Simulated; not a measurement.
## SiC: a jump of Li

These are results of DFT PBE, scalar-relativistic, plane waves, PAW, not measurements. Settings: 420 eV cutoff, 2×2×2 k-mesh, shifted by half a step, Gaussian smearing of 0.02 eV, no spin polarisation.

In a supercell of 32 host sites with charge +1, interstitial Li hops to an equivalent place, moving 3.10 Å between the relaxed ends. Climbing-image nudged elastic band at fixed cell with images 0 (start) to 6 (end), the path measured over all atoms, converged to 0.05 eV/Å; the order of the saddle wasn't checked, and the small cell leaves errors of about a tenth of an eV.

Command:

```bash
dft run input.yaml --threads 4 --pin off --max-ram 8192MiB --backend cpu --events-out ev --progress --plain --runs-dir out
```

Input:

```yaml
crystal:
  lattice:
    - [-4.3797259407, -4.3797259407, 4.3797259407]
    - [4.3797259407, -4.3797259407, -4.3797259407]
    - [4.3797259407, 4.3797259407, 4.3797259407]
  atoms:
    - { symbol: Si, position: [0.2500005246, 0.7500004447, 0.250000064] }
    - { symbol: Si, position: [2.28e-07, 0.7408443192, 0.4908453292] }
    - { symbol: Si, position: [0.4995294703, 0.4995293572, 0.2495294396] }
    - { symbol: Si, position: [0.2499995379, 0.4999998715, 0.4999994802] }
    - { symbol: Si, position: [1.206e-07, 0.5004686186, 0.7500001669] }
    - { symbol: Si, position: [0.7408452839, 0.7408443453, 0.7500002938] }
    - { symbol: Si, position: [0.5000000843, 0.750000343, 4.064e-07] }
    - { symbol: Si, position: [-1.145e-07, 3.01e-08, 0.2504710996] }
    - { symbol: Si, position: [0.7500001965, 0.2500000359, 0.2499998928] }
    - { symbol: Si, position: [0.4999999118, 0.2500000303, 0.500000156] }
    - { symbol: Si, position: [0.2591560087, 0.2591553657, 0.7500000046] }
    - { symbol: Si, position: [1.73e-08, 0.2591555824, 0.0091562526] }
    - { symbol: Si, position: [0.7499994184, 0.4999998756, -5.595e-07] }
    - { symbol: Si, position: [0.7408445354, -4.231e-07, 0.4908445442] }
    - { symbol: Si, position: [0.5004708549, -3.01e-08, 0.7499998628] }
    - { symbol: Si, position: [0.2591548371, -8.43e-07, 0.0091548899] }
    - { symbol: C, position: [0.2519874888, 0.5026341806, 0.2526337168] }
    - { symbol: C, position: [-2.007e-07, 0.4973649656, 0.4993516109] }
    - { symbol: C, position: [0.5026350941, 0.2519873682, 0.2526350445] }
    - { symbol: C, position: [0.2506463497, 0.2506465368, 0.4980128308] }
    - { symbol: C, position: [5.36e-07, 0.2505081143, 0.7500007581] }
    - { symbol: C, position: [0.7493515289, 0.4973649992, 0.7499996974] }
    - { symbol: C, position: [0.5026335958, 0.5026340135, 0.0019873562] }
    - { symbol: C, position: [0.9999999814, 0.749352457, 0.2473649907] }
    - { symbol: C, position: [0.7493537435, 1.489e-07, 0.2473667952] }
    - { symbol: C, position: [0.4973667652, 2.485e-07, 0.4993538624] }
    - { symbol: C, position: [0.2505071716, -1.0502e-06, 0.7499999954] }
    - { symbol: C, position: [-1.73e-08, -8.585e-07, 0.000507659] }
    - { symbol: C, position: [0.7480126068, 0.2506465663, 0.0006462602] }
    - { symbol: C, position: [0.7494935685, 0.7494919688, 0.4994935901] }
    - { symbol: C, position: [0.4973649331, 0.7493524565, 0.7499999635] }
    - { symbol: C, position: [0.2506485758, 0.7480137653, 0.0006484297] }
    - { symbol: Li, position: [1.2081e-06, 8.197e-07, 0.7500019368] }
total_charge: 1
basis:
  ecutwfc: 420
  xc_grid: 2
kpoints:
  mp_grid: { grid: [2, 2, 2], shift: [0.5, 0.5, 0.5] }
hamiltonian:
  xc: pbe
scf:
  occupations: { method: gaussian, width: 0.02 }
output:
  forces: true
neb:
  images: 5
  f_tol: 0.05
  max_iterations: 70
  order_check: false
  final_atoms:
    - { symbol: Si, position: [0.2591550415, 0.7500000087, 0.2591554646] }
    - { symbol: Si, position: [-1.131e-07, 0.7499999693, 0.5004705297] }
    - { symbol: Si, position: [0.4999998394, 0.4999996963, 0.2499998035] }
    - { symbol: Si, position: [0.2500002587, 0.5000003221, 0.4999999157] }
    - { symbol: Si, position: [-6.43e-07, 0.4908439958, 0.7408439913] }
    - { symbol: Si, position: [0.7408443198, 0.7500000527, 0.7408451629] }
    - { symbol: Si, position: [0.500468498, 0.7500000463, -1.206e-07] }
    - { symbol: Si, position: [-9.386e-07, 0.0091550099, 0.2591547161] }
    - { symbol: Si, position: [0.7500004573, 0.2500000221, 0.2500005816] }
    - { symbol: Si, position: [0.499529115, 0.2495290079, 0.4995291451] }
    - { symbol: Si, position: [0.2500003336, 0.2499999423, 0.7500004621] }
    - { symbol: Si, position: [1.446e-07, 0.2504712141, 1.145e-07] }
    - { symbol: Si, position: [0.7408440913, 0.4908451012, -2.28e-07] }
    - { symbol: Si, position: [0.7500001185, 2.442e-07, 0.5000000882] }
    - { symbol: Si, position: [0.4999999201, -4.606e-07, 0.7499994754] }
    - { symbol: Si, position: [0.2591555651, 0.0091562352, -1.73e-08] }
    - { symbol: C, position: [0.2506464054, 0.4980130516, 0.2506462565] }
    - { symbol: C, position: [4.177e-07, 0.4993537604, 0.4973664042] }
    - { symbol: C, position: [0.5026339595, 0.2526336534, 0.2519873932] }
    - { symbol: C, position: [0.2519875234, 0.2526350305, 0.5026350669] }
    - { symbol: C, position: [1.871e-07, 0.247366481, 0.7493536503] }
    - { symbol: C, position: [0.7494917782, 0.4994928238, 0.7494928284] }
    - { symbol: C, position: [0.4973651663, 0.4993518116, 2.007e-07] }
    - { symbol: C, position: [0.9999984003, 0.7500000217, 0.2505064315] }
    - { symbol: C, position: [0.7480134703, 0.0006481685, 0.2506484711] }
    - { symbol: C, position: [0.5026334832, 0.0019870972, 0.5026332348] }
    - { symbol: C, position: [0.2506466918, 0.000646228, 0.7480125112] }
    - { symbol: C, position: [-8.412e-07, 0.0005076763, 1.73e-08] }
    - { symbol: C, position: [0.7493524756, 0.2473650093, 1.86e-08] }
    - { symbol: C, position: [0.7493522742, 0.7499999504, 0.4973649059] }
    - { symbol: C, position: [0.4973651895, 0.7499998538, 0.7493514242] }
    - { symbol: C, position: [0.2505075782, 0.7500002221, -5.36e-07] }
    - { symbol: Li, position: [-3.883e-07, -0.2499992713, 0.9999987919] }
```

Course of the band:

| iteration | largest band force (eV/Å) | climbing image | energies over image 0 (eV) |
| --- | --- | --- | --- |
| 1 | 34.046 | none | 0.000 1.983 8.551 13.513 8.551 1.983 0.000 |
| 2 | 17.864 | none | 0.000 1.375 4.892 7.489 4.892 1.375 0.000 |
| 3 | 8.880 | none | 0.000 1.075 2.808 3.876 2.808 1.075 0.000 |
| 4 | 4.494 | none | 0.000 1.065 2.169 2.542 2.169 1.065 0.000 |
| 5 | 2.268 | none | 0.000 1.108 1.962 1.754 1.962 1.108 0.000 |
| 6 | 1.457 | none | 0.000 1.183 1.912 1.467 1.912 1.183 0.000 |
| 7 | 1.081 | none | 0.000 1.200 1.902 1.408 1.902 1.200 0.000 |
| 8 | 0.497 | 2 | 0.000 1.229 1.890 1.365 1.890 1.229 0.000 |
| 9 | 0.524 | 2 | 0.000 0.976 1.931 1.438 1.851 1.299 0.000 |
| 10 | 0.115 | 2 | 0.000 1.057 1.934 1.387 1.852 1.293 0.000 |
| 11 | 0.043 | 2 | 0.000 1.049 1.934 1.390 1.841 1.308 0.000 |

Final band:

```tsv
image	path (Å)	E − E(0) (eV)	Li x (Å)	Li y (Å)	Li z (Å)	force on Li (eV/Å)
0	0.00	0.000	3.285	3.285	3.285	0.00
1	0.58	1.049	2.975	3.605	3.605	2.51
2	1.16	1.934	2.651	3.940	3.940	0.00
3	1.85	1.390	2.250	4.309	4.309	0.54
4	2.53	1.841	2.532	4.708	4.708	0.81
5	3.21	1.308	2.917	5.098	5.098	2.34
6	3.90	0.000	3.285	5.475	5.475	0.00
```

Barrier 1.93 eV. Time: 6 min on 4 threads of Arm Neoverse V1 (shared host), peak memory 1.7 GiB.